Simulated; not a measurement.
## Density of states of LaSi₂Ru₂

```xyz
5
Lattice="-2.1098 2.1098 4.9753 2.1098 -2.1098 4.9753 2.1098 2.1098 -4.9753" Properties=species:S:1:pos:R:3 pbc="T T T"
La    0.0000    0.0000    0.0000
Si    0.0000    0.0000    3.7315
Si    0.0000    0.0000    6.2191
Ru    0.0000    2.1098    2.4876
Ru    2.1098    0.0000    2.4876
```

The geometry is COD entry 1538187, unchecked; take it as a test cell. Its inner coordinates are ideal values, not refined ones.

Spin polarisation is left out, and whether a magnetic state lies lower isn't shown here.

No spin–orbit coupling, which matters for the heavy atoms here.

These are results of DFT, PBE, all-electron LAPW, scalar-relativistic, not measurements.

The runs use a Γ-centred 10×10×10 k mesh, Fermi–Dirac smearing of 0.03 eV, basis error target 0.5 meV/atom, no spin polarisation.

States per eV and cell, averaged over 0.6 eV, from -10.0 to 3.0 eV, with energies (bin centres) from the Fermi level; empty bins are left out. The partial columns, the largest 5 alone, are projections on Löwdin-orthogonalised atomic shells (those that the program's projection atoms carry: the occupied ones and, for some elements, an empty d or f shell; other empty shells have no column), summed over atoms of an element. Weights on diffuse s and p shells depend on that basis and aren't pure angular character.

```tsv
E (eV)	total	Ru 4d	La 4f	Si 3p	La 5d	Si 3s
-9.8	0.11	0.00	0.00	0.00	0.00	0.05
-9.2	0.71	0.03	0.00	0.03	0.02	0.35
-8.6	2.51	0.24	0.01	0.12	0.22	1.52
-8.0	0.21	0.02	0.00	0.03	0.01	0.08
-7.4	1.61	0.27	0.00	0.18	0.16	0.73
-6.8	1.52	0.35	0.01	0.15	0.10	0.80
-5.6	0.01	0.00	0.00	0.00	0.00	0.00
-5.0	0.65	0.22	0.00	0.28	0.06	0.01
-4.4	3.11	1.09	0.01	1.26	0.20	0.04
-3.8	3.63	1.81	0.02	1.25	0.26	0.03
-3.2	5.04	2.75	0.03	1.55	0.43	0.03
-2.6	6.72	4.17	0.05	1.59	0.51	0.08
-2.0	4.58	3.20	0.04	0.73	0.33	0.05
-1.4	5.97	4.50	0.06	0.63	0.41	0.08
-0.8	5.62	4.36	0.07	0.51	0.34	0.09
-0.2	3.50	1.98	0.06	0.54	0.63	0.07
0.4	2.33	0.97	0.11	0.39	0.57	0.06
1.0	2.30	0.89	0.19	0.36	0.63	0.04
1.6	3.47	1.54	0.55	0.54	0.61	0.03
2.2	3.89	1.14	1.46	0.40	0.64	0.07
2.8	20.18	0.79	17.55	0.33	1.08	0.10
```

(1) Which of the resolved shells contributes most within 0.3 eV of the Fermi level?

(2) Where is the centre of the filled Ru 4d states between -14 eV and the top of the filled states?

## Answers

(1) Ru 4d, with 50 % of all states there; La 5d follows with 20 %.

(2) -2.27 eV from the Fermi level.

Time and hardware: the run behind this (5 atoms in its input) took 4.6 min (wall time) on 2 threads of Intel Xeon Platinum 8259CL (Skylake/Cascade Lake), with a peak memory of 1.7 GiB. Command: `dft run input.yaml --threads 2 --pin off --max-ram 6144MiB --backend cpu --events-out ev --progress --plain --runs-dir out`. The host was shared, so the time is rough. The program was a development build.
